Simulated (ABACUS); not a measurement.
Crystal: HfZrC2.

```
Hf Zr C
1.0
     3.30630    0.00000    0.00000
     0.00000    3.30630    0.00000
     0.00000    0.00000    4.66789
Hf Zr C
1 1 2
Direct
  0.00000 0.00000 0.00000
  0.50000 0.50000 0.50000
  0.50000 0.50000 0.00000
  0.00000 0.00000 0.50000
```

The cell comes from a database or a generator and needn't be the stable form of this composition.

```yaml
Program: ABACUS 3.10.1
Task: single point
Functional: PBE
Potentials_or_basis: PseudoDojo NC SR 0.4.1 PBE standard
Cutoff: 1116 eV
Density_cutoff: 4463 eV
Basis: plane waves
k_mesh: 8 × 8 × 6
Occupations: fermi-dirac, width 0.05 eV
Spin: no spin polarisation
```

On this cell: pressure 1.1 GPa; largest force under 0.003 eV/Å; band gap on the k mesh none (metal or under the smearing width).

The same run follows on a disturbed copy (atoms moved at random, drawn with an rms of 0.05 Å):

```
CELL_PARAMETERS angstrom
3.30630 0.00000 0.00000
0.00000 3.30630 0.00000
0.00000 0.00000 4.66789
ATOMIC_POSITIONS crystal
Hf 0.01065 0.99797 0.00216
Zr 0.50687 0.50889 0.48896
C 0.49784 0.51395 0.00179
C 0.00370 0.99856 0.49784
```

Problem. What changes?

Solution. The energy (extrapolated to zero smearing) moves by +11.5 meV/atom; pressure 1.7 GPa; largest force 0.931 eV/Å; band gap on the k mesh none (metal or under the smearing width).

Forces in eV/Å, atoms in the order of the input:
```
Hf  -0.287  0.353 -0.575
Zr  -0.098 -0.251  0.891
C    0.283 -0.319 -0.274
C    0.102  0.218 -0.041
```

Stress tensor (GPa, compression positive):
```
 1.62 -0.30  0.10
-0.30  1.52 -0.15
 0.10 -0.15  1.96
```

Caveats: there are fewer bands than atomic start orbitals, so a level may be missed at k points of high symmetry.

Timing: of two timed runs behind this (PBE single point; inputs of 4 atoms), the shorter took 64 s of wall time and the longer 3 min, on 4 MPI ranks of Intel Xeon Platinum 8175M (Skylake/Cascade Lake). Launch command: `OMP_NUM_THREADS=1 mpirun -np 4 abacus > log`. The hosts were shared with other jobs.
